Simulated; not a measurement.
# Calculated with an electronic-structure code: SrHfO₃, relaxation

The command:

```bash
dft run input.yaml --threads 2 --pin off --max-ram 3584MiB --backend cpu --events-out ev --progress --plain --runs-dir out
```

input.yaml:

```yaml
crystal:
  lattice:
    - [4.1087364, 0.0, 0.0]
    - [0.0, 4.1087364, 0.0]
    - [0.0, 0.0, 4.1087364]
  atoms:
    - { symbol: Sr, position: [0.0, 0.0, 0.0] }
    - { symbol: Hf, position: [0.5, 0.5, 0.5] }
    - { symbol: O, position: [0.5, 0.5, 0.0] }
    - { symbol: O, position: [0.0, 0.5, 0.5] }
    - { symbol: O, position: [0.5, 0.0, 0.5] }
  symmetry: { tolerance: 0.0003 }
kpoints:
  mp_grid: { grid: [6, 6, 6], shift: [0, 0, 0] }
magnetization:
  spin_polarized: false
scf:
  occupations: { method: fermi_dirac }
  lower_state_search: "off"
hamiltonian:
  pseudopotentials: { kind: paw }
  xc: r2scan
basis:
  ecutwfc: 500
  fft_grid_basis: typed
relax:
  max_steps: 80
  cell: { p_target: 0.0 }
output:
  forces: true
  stress: true
  eigenvalues: true
  bader: true
  populations: true
  elf: true
  write_potential: true
  volumetric_format: npy
  dos:
    e_range: [-12, 8]
    de: 0.05
    projected: { site_lists: { Hf: [Hf], O: [O], Sr: [Sr] } }
checkpoint:
  read: saved_state
```

Origin of the cell: a database entry, scaled a little.

The smearing width isn't typed, so it takes its default of 0.1 eV.

The saved state is a converged single point of the same cell.

Steps («new basis» is an SCF on plane waves selected anew at the same cell):

```
step  ΔF (meV/atom)  max force component (eV/Å)  P (GPa)  volume (Å³)  SCF iterations   step was
   1            0.0                       0.000     1.21        69.36               7   accepted
   2           -0.3                       0.000    -0.46        70.02               6   accepted
   3           -0.3                       0.000    -0.01        69.84               4   accepted
   4           -0.4                       0.000    -0.01        69.84               6  new basis
```

Before:

Space group Pm-3m (No. 221); the run's cell has a = 4.109 Å, b = 4.109 Å, c = 4.109 Å, α = 90.00°, β = 90.00°, γ = 90.00°. Shortest distances: Hf–O 2.05 Å, O–Sr 2.91 Å, O–O 2.91 Å, Hf–Sr 3.56 Å.

After:

Space group Pm-3m (No. 221); the run's cell has a = 4.118 Å, b = 4.118 Å, c = 4.118 Å, α = 90.00°, β = 90.00°, γ = 90.00°. Shortest distances: Hf–O 2.06 Å, O–Sr 2.91 Å, O–O 2.91 Å, Hf–Sr 3.57 Å.

```
CELL_PARAMETERS angstrom
4.11818 0.00000 0.00000
0.00000 4.11818 0.00000
0.00000 0.00000 4.11818
ATOMIC_POSITIONS crystal
Sr 0.00000 0.00000 0.00000
Hf 0.50000 0.50000 0.50000
O 0.50000 0.50000 0.00000
O 0.00000 0.50000 0.50000
O 0.50000 0.00000 0.50000
```

```yaml
Free_energy_lowered_by: 0.4 meV/atom
Volume_change: 0.69 %
Final_pressure: -0.01 GPa
Relaxation_steps_listed: 4
Formation_energy_elements_under_the_same_functional_gases_as_molecules_uncorrected: -3.615 eV/atom
```

Caveats: no spin-orbit coupling, though heavy elements are present; the relaxation held the start's symmetry, so the end may be a saddle point.

The run took 26 s on 2 threads of AMD EPYC 9R14 (Zen 4) (shared host), peak memory 0.58 GiB, from a saved density.
